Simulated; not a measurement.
The system is Se.

```
CELL_PARAMETERS angstrom
4.36620 0.00000 0.00000
-2.18310 3.78124 0.00000
0.00000 0.00000 4.95360
ATOMIC_POSITIONS crystal
Se 0.77460 0.77460 0.00000
Se 0.00000 0.22540 0.66667
Se 0.22540 0.00000 0.33333
```

```yaml
Program: an electronic-structure code
Task: relaxation of cell and atoms
Functional: RPBE
Dispersion: D4
Potentials_or_basis: built-in PAW
Cutoff: "420 eV (not typed: the program's choice for these potentials)"
k_mesh: 7 × 7 × 6
Occupations: fermi-dirac, width 0.05 eV
Spin: no spin polarisation
```

At the start: volume 27.26 Å³/atom.

Where does the relaxation end?

It ends after 6 steps and the volume is 22.89 Å³/atom (-16.0 %); space group P3_121 (No. 152, to 0.05 Å).

Step by step:
| step | energy change (eV) | largest force (eV/Å) | volume (Å³) |
| --- | --- | --- | --- |
| 1 | 0.0000 | 0.4941 | 81.78 |
| 2 | -0.1113 | 0.2827 | 72.86 |
| 3 | -0.1730 | 0.1072 | 68.70 |
| 4 | -0.1811 | 0.0304 | 67.84 |
| 5 | -0.1825 | 0.0024 | 68.68 |
| 6 | -0.1821 | 0.0025 | 68.68 |

Final structure:
```yaml
crystal:
  lattice:
    - [3.91755, 0.00000, 0.00000]
    - [-1.95877, 3.39270, 0.00000]
    - [0.00000, 0.00000, 5.16759]
  atoms:
    - { symbol: Se, position: [0.74117, 0.74117, 0.00000] }
    - { symbol: Se, position: [0.00000, 0.25883, 0.66667] }
    - { symbol: Se, position: [0.25883, 0.00000, 0.33333] }
```

Caveat: the volume moved by over 15 %; the plane-wave basis is chosen anew once the cell has moved, so the energies of steps on either side of that aren't comparable; the volume moved by -16 % from the deposited cell, more than functionals usually miss; the PAW data sets come from PBE, with cores solved anew for the run's functional, which leaves a small shift of forces and pressure.

Timing: the RPBE+D4 cell relaxation behind this (3 atoms in its input) took 14 s (wall time) on 2 threads of Intel Xeon Platinum 8581C (Emerald Rapids), with a peak memory of 0.41 GiB. Command: `dft run input.yaml --threads 2 --pin off --max-ram 5120MiB --backend cpu --events-out ev --progress --plain --runs-dir out`. The host was shared, so the time is rough. The program was a development build.
